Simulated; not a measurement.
# Ta3S2: one candidate structure, part 2 of 2

Where does Ta3S2 go from the start given, structure listed in a database for this formula (Aem2, No. 39)?

DFT PBE, scalar-relativistic, plane waves, PAW.

## Step 3: Full relaxation

input.yaml

```yaml
crystal:
  lattice:
    - [7.50008503, 0.0, 0.0]
    - [0.0, 8.6674164691, 2.8250823903]
    - [0.0, -8.6674164691, 2.8250823903]
  atoms:
    - { symbol: Ta, position: [0.65783674, 0.72808365, 0.22808365] }
    - { symbol: Ta, position: [0.34216326, 0.22808365, 0.72808365] }
    - { symbol: Ta, position: [0.99437841, 0.9956822, 0.4956822] }
    - { symbol: Ta, position: [0.00562159, 0.4956822, 0.9956822] }
    - { symbol: Ta, position: [0.7197066, 0.16778234, 0.83387491] }
    - { symbol: Ta, position: [0.2802934, 0.83387491, 0.16778234] }
    - { symbol: Ta, position: [0.2802934, 0.66778234, 0.33387491] }
    - { symbol: Ta, position: [0.7197066, 0.33387491, 0.66778234] }
    - { symbol: Ta, position: [0.10448346, 0.10224764, 0.88559781] }
    - { symbol: Ta, position: [0.89551654, 0.88559781, 0.10224764] }
    - { symbol: Ta, position: [0.89551654, 0.60224764, 0.38559781] }
    - { symbol: Ta, position: [0.10448346, 0.38559781, 0.60224764] }
    - { symbol: S, position: [0.82835627, 0.90943001, 0.82694641] }
    - { symbol: S, position: [0.17164373, 0.82694641, 0.90943001] }
    - { symbol: S, position: [0.17164373, 0.40943001, 0.32694641] }
    - { symbol: S, position: [0.82835627, 0.32694641, 0.40943001] }
    - { symbol: S, position: [0.58467822, 0.48728695, 0.25304649] }
    - { symbol: S, position: [0.41532178, 0.25304649, 0.48728695] }
    - { symbol: S, position: [0.41532178, 0.98728695, 0.75304649] }
    - { symbol: S, position: [0.58467822, 0.75304649, 0.98728695] }
basis:
  ecutwfc: 420
kpoints:
  mp_grid: { grid: [6, 8, 8] }
hamiltonian:
  xc: pbe
scf:
  occupations: { method: gaussian, width: 0.1 }
output:
  forces: true
  stress: true
  eigenvalues: true
relax:
  adjacent_minimum: "off"
  f_tol: 0.01
  max_steps: 80
  cell: { stress_tol: 0.05 }
```

The run is started by

```bash
dft run input.yaml --threads 4 --pin off --max-ram 10240MiB --backend cpu --events-out ev --progress --plain --runs-dir out
```

What it wrote:

```text
Warning: RAYON_NUM_THREADS=4 ignored (pool sized by the plan → 4); use --threads N
Engine: dft, aarch64-unknown-linux-gnu
Pseudopotentials: kind: paw
Pseudopotential: Ta, paw, valence charge 13, recommended cutoff 420 eV (normal), Ta.paw
Pseudopotential: S, paw, valence charge 6, recommended cutoff 420 eV (normal), S.paw
Functional definition: PBE
  parameter kappa = 0.804
  parameter beta = 0.06672455060314922
  exchange = pbe_x(kappa = kappa, mu = beta*pi^2/3)
  correlation = pbe_c(beta = beta)
Crystal: 20 atoms, lattice volume = 367.297 Å³
Basis set: ecut = 420 eV, 7213 PW (Γ), exchange–correlation on 108×128×128 points (8 copies of the dense FFT grid, shifted against one another)
Bands: 123, of which v1, the nominal top of the filled ones, is band 102 counted from 1 (101 counted from 0)
Symmetry: 4 space group operations
Space group: Aem2 (ITA 39), of the structure as read, at distance tolerance 7.2e-5 Å
k-points: 84 of 384 (time reversal used)
Non-local potential: Ta, projectors of the file, l = 0: 3, l = 1: 2, l = 2: 2, l = 3: 1
Non-local potential: S, projectors of the file, l = 0: 2, l = 1: 2, l = 2: 2
PAW form: soft (Blöchl's): semilocal exchange-correlation on the pseudo side does not see the compensation charge
PAW one-centre angular grid: Ta, 590 points (default); XC on 64 Gauss nodes
PAW one-centre angular grid: S, 110 points (default); XC on 64 Gauss nodes
Initial density: superposition of atomic densities (neutral atoms: chi_scale 0, normalization atom), corrected by the library's trained network
Initial wavefunctions: pseudopotential atomic-orbital guess
Functional: x = pbe(κ = 0.804, μ = 0.2195149727645171), c = pbe(β = 0.06672455060314922)
SCF iter   1: F=—  HF=-126419.095643 eV  |F-HF|=—  |Δ(HF+E_count)|=         —  Δρ=9.71e-3  dr2=1.26e0  ethr=1.77e-3  ⟨swp⟩=7.8  Hψ=44045  notcnv=0
preconditioner: auto → LDOS  [metal: Δε(μ)=0.012 eV  Ē_g=6.729 eV  σ=0.100 eV  W_gap=0.07  n_scr=92 (ndim 8)  ℏωp=20.1 eV  f_vac=0.030  D(μ)=1.65/eV (n_scr^D=4)  β→1.0]
SCF iter   2: F=—  HF=-126421.976365 eV  |F-HF|=—  |Δ(HF+E_count)|=    2.88e0  Δρ=3.69e-2  dr2=2.98e1  ethr=6.17e-4  ⟨swp⟩=4.9  Hψ=25017  notcnv=0  defer=1128  recentre
SCF iter   3: F=—  HF=-126418.971378 eV  |F-HF|=—  |Δ(HF+E_count)|=    3.00e0  Δρ=5.01e-3  dr2=3.46e-1  ethr=6.17e-4  ⟨swp⟩=4.2  Hψ=28074  notcnv=0  defer=391
SCF iter   4: F=—  HF=-126418.941308 eV  |F-HF|=—  |Δ(HF+E_count)|=   3.01e-2  Δρ=1.43e-3  dr2=1.38e-2  ethr=1.69e-4  ⟨swp⟩=1.9  Hψ=11544  notcnv=0  defer=352
SCF iter   5: F=—  HF=-126418.940711 eV  |F-HF|=—  |Δ(HF+E_count)|=   5.97e-4  Δρ=4.59e-4  dr2=2.45e-3  ethr=6.74e-6  ⟨swp⟩=2.0  Hψ=13136  notcnv=0  defer=352
SCF iter   6: F=—  HF=-126418.940630 eV  |F-HF|=—  |Δ(HF+E_count)|=   8.10e-5  Δρ=2.06e-4  dr2=3.52e-4  ethr=1.20e-6  ⟨swp⟩=2.0  Hψ=12605  notcnv=0  defer=352
SCF iter   7: F=—  HF=-126418.940610 eV  |F-HF|=—  |Δ(HF+E_count)|=   1.93e-5  Δρ=9.11e-5  dr2=2.18e-5  ethr=1.73e-7  ⟨swp⟩=2.0  Hψ=13365  notcnv=0  defer=352
SCF iter   8: F=—  HF=-126418.940738 eV  |F-HF|=—  |Δ(HF+E_count)|=   1.27e-4  Δρ=3.33e-5  dr2=3.64e-6  ethr=1.07e-8  ⟨swp⟩=2.0  Hψ=14191  notcnv=0  defer=687
SCF iter   9: F=—  HF=-126418.940739 eV  |F-HF|=—  |Δ(HF+E_count)|=   9.35e-7  Δρ=1.00e-5  dr2=2.80e-7  ethr=1.79e-9  ⟨swp⟩=2.0  Hψ=13262  notcnv=0  defer=687
SCF iter  10: F=-126418.940739 eV  HF=-126418.940739 eV  |F-HF|=6.84e-9  |Δ(HF+E_count)|=   1.17e-7  Δρ=4.44e-6  dr2=4.81e-8  ethr=4.90e-11  ⟨swp⟩=13.2  Hψ=45906  notcnv=0
SCF 1 converged in 10 iterations: F = -126418.940739 eV  dr2 = 4.81e-8
relax step   1: F+E_penalty+E_count = -126418.94073900 eV  Δ(F+E_penalty+E_count) = +0.000e0 eV  max|allowed force component| = 2.017e-1 eV/Å  Δτ_max = 0.0000 Å  P = +1.660 GPa  Ω = 367.297 Å³  (10 SCF iters, dr2 threshold 1.00e-7 eV, accepted)
[... 15 lines left out ...]
relax step   2: F+E_penalty+E_count = -126418.70773156 eV  Δ(F+E_penalty+E_count) = +2.330e-1 eV  max|allowed force component| = 6.857e-1 eV/Å  Δτ_max = 0.0642 Å  P = -4.341 GPa  Ω = 378.700 Å³  energy of the carried Pulay correction = -2.897e-3 eV  (8 SCF iters, dr2 threshold 2.00e-6 eV, rejected (line search))
[... 18 lines left out ...]
relax step   3: F+E_penalty+E_count = -126418.96594352 eV  Δ(F+E_penalty+E_count) = -2.520e-2 eV  max|allowed force component| = 6.689e-2 eV/Å  Δτ_max = 0.0161 Å  P = +0.049 GPa  Ω = 369.576 Å³  energy of the carried Pulay correction = -5.863e-4 eV  (13 SCF iters, accepted)
[... 10 lines left out ...]
relax step   4: F+E_penalty+E_count = -126418.96690103 eV  Δ(F+E_penalty+E_count) = -9.575e-4 eV  max|allowed force component| = 2.083e-2 eV/Å  Δτ_max = 0.0025 Å  P = +0.015 GPa  Ω = 369.607 Å³  energy of the carried Pulay correction = -5.942e-4 eV  (6 SCF iters, dr2 threshold 2.80e-7 eV, accepted)
[... 10 lines left out ...]
relax step   5: F+E_penalty+E_count = -126418.96700031 eV  Δ(F+E_penalty+E_count) = -9.928e-5 eV  max|allowed force component| = 3.398e-3 eV/Å  Δτ_max = 0.0013 Å  P = -0.002 GPa  Ω = 369.599 Å³  energy of the carried Pulay correction = -5.920e-4 eV  (6 SCF iters, dr2 threshold 2.71e-8 eV, accepted)
[... 11 lines left out ...]
relax step   6: F+E_penalty+E_count = -126418.96762395 eV  Δ(F+E_penalty+E_count) = -6.236e-4 eV  max|allowed force component| = 3.379e-3 eV/Å  Δτ_max = 0.0000 Å  P = -0.000 GPa  Ω = 369.599 Å³  stress off target by 3.40e-3 GPa  SCF on the basis re-selected at this cell (its energy is not comparable with the rows above)  (7 SCF iters)
basis re-selected at this cell: Δ(F+E_penalty+E_count) = -6.236e-4 eV, ΔP = +0.002 GPa vs the last step (what re-selecting the basis moved, of the pressure what is left beyond the Pulay correction that the steps carried, after the strain that the cell walked since its last selection, with what the two solves' SCF thresholds leave and, on support functions, any second-order correction that the steps lacked; it is no measure of the basis error at this ecutwfc). This SCF's stress stands 3.40e-3 GPa from its target on what of the cell is left free (relax.cell.stress_tol is 5.00e-2 GPa) and its largest allowed force component is 3.38e-3 eV/Å (relax.f_tol is 1.00e-2 eV/Å): within both
SCF converged after 7 iterations
Free energy (F): -126418.967624 eV
Harris-Foulkes:  -126418.967624 eV  (|F-HF|=8.73e-11)
Internal energy: -126418.959262 eV  (E = F + TS)
E sigma→0 (E₀):  -126418.963443 eV
Entropy (-TS):   -0.008362 eV (-0.418 meV/atom)
Fermi energy:    14.218975 eV
--- Per-component energies (eV) ---
  E_band       = -1741.291231
  E_kinetic    = 5248.750245
  E_local      = -12587.457304  (includes V_loc(G=0)·N_el)
  E_nonlocal   = 393.612955
  E_hartree    = 4875.967934
  E_xc         = -3403.055460
  E_vxc        = -3154.518172  (∫ρ·V_xc dr)
  E_paw        = -105560.078487  (= ΣΔE_a)
  E_vpaw       = -1393.616526  (= ΣTr[D̂ρ^β])
  E_aug_tail   = 0.001781  (compensation charges beyond the density's cutoff)
  E_ewald      = -15386.700926
  E_smearing   = -0.008362  (= −TS)
  E_closure    = 0.000000  (closes the sum)
  Σ components = -126418.967624   (vs F -126418.967624, Δ=0.00e0)
--- Forces (eV/Å), atoms counted from 1 ---
  atom   1  Ta    -0.00135275     0.00000000    -0.00212379
  atom   2  Ta     0.00135275     0.00000000    -0.00212379
  atom   3  Ta    -0.00128446    -0.00000000    -0.00005579
  atom   4  Ta     0.00128446    -0.00000000    -0.00005579
  atom   5  Ta    -0.00047819    -0.00127241     0.00334813
  atom   6  Ta     0.00047819     0.00127241     0.00334813
  atom   7  Ta     0.00047819    -0.00127241     0.00334813
  atom   8  Ta    -0.00047819     0.00127241     0.00334813
  atom   9  Ta     0.00337899    -0.00019232    -0.00189486
  atom  10  Ta    -0.00337899     0.00019232    -0.00189486
  atom  11  Ta    -0.00337899    -0.00019232    -0.00189486
  atom  12  Ta     0.00337899     0.00019232    -0.00189486
  atom  13  S      0.00104385     0.00071718     0.00038231
  atom  14  S     -0.00104385    -0.00071718     0.00038231
  atom  15  S     -0.00104385     0.00071718     0.00038231
  atom  16  S      0.00104385    -0.00071718     0.00038231
  atom  17  S      0.00026759     0.00100639    -0.00074570
  atom  18  S     -0.00026759    -0.00100639    -0.00074570
  atom  19  S     -0.00026759     0.00100639    -0.00074570
  atom  20  S      0.00026759    -0.00100639    -0.00074570
  max |Σ_I F_I| component: 3.58e-7 eV/Å
--- Stress (GPa, compression-positive) ---
        0.002437       0.000000       0.000000
        0.000000      -0.003395      -0.000000
        0.000000      -0.000000       0.000955
  P = ⅓ Tr σ = -0.0000 GPa (-0.000 kbar)
--- Band table (eV; the first three rows and the last of 84) ---
  k-point 0: bands = ["-53.9585", "-53.9571", "-53.9470", "-53.9469", "-53.7830", "-53.7751", "-53.7584", "-53.7532", "-53.7530", "-53.7529", "-53.2113", "-53.1547", "-20.6517", "-20.6510", "-20.6315", "-20.6184", "-20.6058", "-20.6012", "-20.5929", "-20.5713", "-20.5406", "-20.5269", "-20.5004", "-20.4432", "-20.4284", "-20.4226", "-20.4069", "-20.3547", "-20.3357", "-20.3203", "-20.3028", "-20.3009", "-20.2609", "-20.2490", "-20.2211", "-20.2074", "-20.1706", "-20.1539", "-20.1393", "-20.0953", "-20.0886", "-20.0740", "-19.9342", "-19.6308", "-19.6224", "-19.6192", "-19.5894", "-19.2656", "-0.7146", "0.0227", "0.2480", "0.6084", "0.7102", "0.8294", "1.0977", "1.2900", "7.3244", "7.7058", "7.9020", "7.9484", "7.9717", "8.0449", "8.4100", "8.6217", "8.6621", "8.7202", "8.9021", "8.9260", "9.4512", "9.5673", "9.6891", "9.7330", "9.7730", "10.0311", "10.4600", "10.5347", "10.8595", "10.9420", "10.9482", "11.1611", "11.2123", "11.2380", "11.2494", "11.7205", "11.8705", "11.9582", "12.0619", "12.1805", "12.2365", "12.4700", "12.6667", "12.7557", "12.8170", "12.9335", "13.0960", "13.1869", "13.2391", "13.5841", "13.6807", "13.8983", "13.9080", "14.0760", "14.1953", "14.6092", "14.7752", "15.0457", "15.1306", "15.2887", "15.4808", "15.5589", "15.5851", "15.7944", "15.8284", "15.9238", "15.9698", "16.2400", "16.5960", "16.9439", "16.9624", "17.0148", "17.0577", "17.1663", "17.1824"]
[... 3 lines left out ...]
--- Relaxed structure (5 steps of the walk, 4 accepted, 1 SCFs on fresh bases) ---
  F+E_penalty+E_count = -126418.96762395 eV   max|allowed force component| = 3.379e-3 eV/Å   (the final SCF, on the basis selected at the relaxed cell)
  cell:  # Å, volume = 369.5988 Å³
    - [7.52519858036592, -1.332093968448159e-18, -1.27376745501041e-18]
    - [-2.019218601712774e-18, 8.695148272043326, 2.8242659899861713]
    - [1.0596300124918978e-18, -8.695148272043326, 2.8242659899861713]
  atoms:
    - { symbol: Ta, position: [0.6561451197001813, 0.7289265229172249, 0.22892652291722493] }
    - { symbol: Ta, position: [0.34385488029981853, 0.22892652291722493, 0.7289265229172249] }
    - { symbol: Ta, position: [0.9946936664780591, 0.9948564398662361, 0.49485643986623606] }
    - { symbol: Ta, position: [0.005306333521940654, 0.49485643986623606, 0.9948564398662361] }
    - { symbol: Ta, position: [0.7192536703052326, 0.16660287254784473, 0.8330564546761965] }
    - { symbol: Ta, position: [0.2807463296947673, 0.8330564546761965, 0.16660287254784473] }
    - { symbol: Ta, position: [0.2807463296947673, 0.6666028725478448, 0.3330564546761964] }
    - { symbol: Ta, position: [0.7192536703052326, 0.3330564546761964, 0.6666028725478448] }
    - { symbol: Ta, position: [0.10485748626908187, 0.10170445414092166, 0.8859729629555738] }
    - { symbol: Ta, position: [0.8951425137309179, 0.8859729629555738, 0.10170445414092166] }
    - { symbol: Ta, position: [0.8951425137309179, 0.6017044541409218, 0.38597296295557376] }
    - { symbol: Ta, position: [0.10485748626908187, 0.38597296295557376, 0.6017044541409218] }
    - { symbol: S, position: [0.8283039983601131, 0.9096065027046825, 0.8284097328750224] }
    - { symbol: S, position: [0.17169600163988674, 0.8284097328750224, 0.9096065027046825] }
    - { symbol: S, position: [0.17169600163988674, 0.4096065027046827, 0.3284097328750225] }
    - { symbol: S, position: [0.8283039983601131, 0.3284097328750225, 0.4096065027046827] }
    - { symbol: S, position: [0.5841305264770429, 0.4873159959744609, 0.2535264713418364] }
    - { symbol: S, position: [0.41586947352295717, 0.2535264713418364, 0.4873159959744609] }
    - { symbol: S, position: [0.41586947352295717, 0.987315995974461, 0.7535264713418365] }
    - { symbol: S, position: [0.5841305264770429, 0.7535264713418365, 0.987315995974461] }
```

It took 30 min on 4 threads of Arm Neoverse N1, shared host; peak memory 3.2 GiB.

Relaxation path:

| step | energy from step 1 (eV/cell) | largest force component (eV/Å) | pressure (GPa) | volume (Å³) |
| --- | --- | --- | --- | --- |
| 1 | 0.0000 | 0.2017 | 1.66 | 367.30 |
| 2 | 0.2330 | 0.6857 | -4.34 | 378.70 |
| 3 | -0.0252 | 0.0669 | 0.05 | 369.58 |
| 4 | -0.0262 | 0.0208 | 0.01 | 369.61 |
| 5 | -0.0263 | 0.0034 | 0.00 | 369.60 |
| 6 | -0.0269 | 0.0034 | 0.00 | 369.60 |

Step 1 is the start. Step 6 repeats the geometry before it on a plane-wave basis chosen anew for that cell, so its energy need not be comparable with the rows above. Step 2 was tried and not accepted.

Lengths and angles in the start's conventional setting:

|  | before | after | change |
| --- | --- | --- | --- |
| a (Å) | 7.500 | 7.525 | +0.3 % |
| b (Å) | 17.335 | 17.390 | +0.3 % |
| c (Å) | 5.650 | 5.649 | 0.0 % |
| volume (Å³/atom) | 18.36 | 18.48 | +0.6 % |
| shortest distance (Å) | 2.439 | 2.447 | +0.3 % |
| space group (0.01 Å) | Aem2 | Aem2 | same |

Forces and stress were held to the start's 4 operations: a distortion of lower symmetry was not tested.

## Step 4: Results

What follows sums up all 2 parts. Changes of volume or cell count from the first structure of part 1.

Formation energies count from the elements, computed with the same settings in runs not shown here.

```
                          quantity                                                                       value
               cell (conventional)  a = 7.525 Å, b = 17.390 Å, c = 5.649 Å, α = 90.00°, β = 90.00°, γ = 90.00°
                       space group                                                               Aem2 (No. 39)
                            volume                                                               18.48 Å³/atom
                   gap on the mesh                                                                none (metal)
formation energy from the elements                                                              -0.774 eV/atom
```

**Reading.** The space group stayed Aem2, and from the first guess the volume went from 18.36 to 18.48 Å³/atom. With -0.77 eV/atom it lies under the elements, which doesn't yet make it stable against other compounds of them. The runs treat Ta without spin-orbit coupling.
